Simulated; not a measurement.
CeNiAs

Computed with an electronic-structure code (plane waves, PAW, 420 eV cutoff): PBE, scalar-relativistic, collinear spin, Γ-centred 10×10×8 mesh, 0.05 eV Gaussian smearing. The datasets are the program's generated set soft_2.

```
As Ce Ni
1.0
     4.11013    0.00000    0.00000
    -2.05507    3.55948    0.00000
     0.00000    0.00000    3.97623
As Ce Ni
1 1 1
Direct
  0.00000 0.00000 0.50000
  0.66667 0.33333 0.00000
  0.33333 0.66667 0.50000
```

The chain of runs began from a structure of the Materials Project database, expanded in volume; all values here are this work's own. Such entries can be computed or ordered models and not known phases.

Magnetic state: ferromagnetic, site spin moments Ce 0.69; Ni -0.07 μB.

Task: Which orbitals carry the states at the Fermi level, and how many states are there?

Result: Within 0.1 eV of it: Ce 4f 77 %, Ce 5d 15 % (shares among the projected shells). The Fermi level sits on a steep edge: the density of states is 2.9, 2.2 and 10.5 states/eV per cell at −0.1, 0 and +0.1 eV.

Density of states (tetrahedra, averaged over 0.3 eV; states/eV per cell of 3 atoms; energy in eV from the Fermi level):

| E (eV) | DOS |
| --- | --- |
| -5.80 | 0.0 |
| -5.50 | 0.5 |
| -5.20 | 2.1 |
| -4.90 | 1.7 |
| -4.60 | 1.1 |
| -4.30 | 1.1 |
| -4.00 | 1.7 |
| -3.70 | 4.0 |
| -3.40 | 3.6 |
| -3.10 | 3.3 |
| -2.80 | 0.8 |
| -2.50 | 1.9 |
| -2.20 | 6.6 |
| -1.90 | 8.9 |
| -1.60 | 5.4 |
| -1.30 | 4.1 |
| -1.00 | 3.8 |
| -0.70 | 2.1 |
| -0.40 | 1.6 |
| -0.10 | 2.6 |
| 0.20 | 18.1 |
| 0.50 | 16.3 |
| 0.80 | 11.2 |
| 1.10 | 2.8 |
| 1.40 | 1.0 |
| 1.70 | 0.3 |
| 2.00 | 0.7 |
| 2.30 | 1.4 |
| 2.60 | 2.3 |
| 2.90 | 2.6 |
| 3.20 | 2.6 |
| 3.50 | 2.7 |
| 3.80 | 2.7 |
| 4.10 | 2.7 |
| 4.40 | 2.5 |
| 4.70 | 2.4 |
| 5.00 | 1.9 |
| 5.30 | 1.5 |
| 5.60 | 1.2 |
| 5.90 | 1.2 |

For elements this heavy, spin–orbit coupling would shift levels and gaps; it isn't included here. The run wasn't fully tested for a lower electronic state. Site moments are of spin, integrated over atomic spheres.

A lower state of the open shells can't be excluded, and forces and pressures are less sure for it.

The run behind this (3 atoms in its input, 2 SCF iterations) took 80 s (wall time) on 2 threads of Arm Neoverse V2, with a peak memory of 0.77 GiB. The command was `dft run input.yaml --threads 2 --pin off --max-ram 2662MiB --backend cpu --events-out ev --progress --plain --runs-dir out`. The host was shared with other jobs. The program was a development build.
